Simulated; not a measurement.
AgCl (Chlorargyrite): the effect of functional

Crystal: AgCl (Chlorargyrite).

```
Ag Cl
1.0
     0.00000    2.75311    2.75311
     2.75311    0.00000    2.75311
     2.75311    2.75311    0.00000
Ag Cl
1 1
Direct
  0.00000 0.00000 0.00000
  0.50000 0.50000 0.50000
```

The cell isn't the ideal one: volume scaled by 1.02.

Alike in all runs:

- Program: an electronic-structure code
- Task: single point
- Potentials or basis: all-electron LAPW, scalar-relativistic
- Cutoff: 214 eV (chosen from the basis error)
- Basis error allowed: 0.001 eV/atom
- k mesh: 8 × 8 × 8
- Occupations: fermi-dirac, width 0.05 eV
- Spin: no spin polarisation

```csv
functional,gap on the mesh (eV),pressure (GPa)
LDA,0.61,-4.7
PBEsol,0.73,-1.7
r2SCAN,?,?
```

Problem. What does the run with functional r2SCAN give?

Solution. gap on the mesh 1.48 eV; pressure 1.1 GPa.

A k mesh can miss the band edges.

Runs at the PBE level aren't shown here.

Wall times with 2 atoms in the input: PBEsol single point, 9.8 s; LDA single point, 10 s; r2SCAN single point, 19 s. They ran on one thread of AMD EPYC 7R43 (Zen 3). This isn't a like-for-like benchmark. The hosts were shared, and the program was a development build.
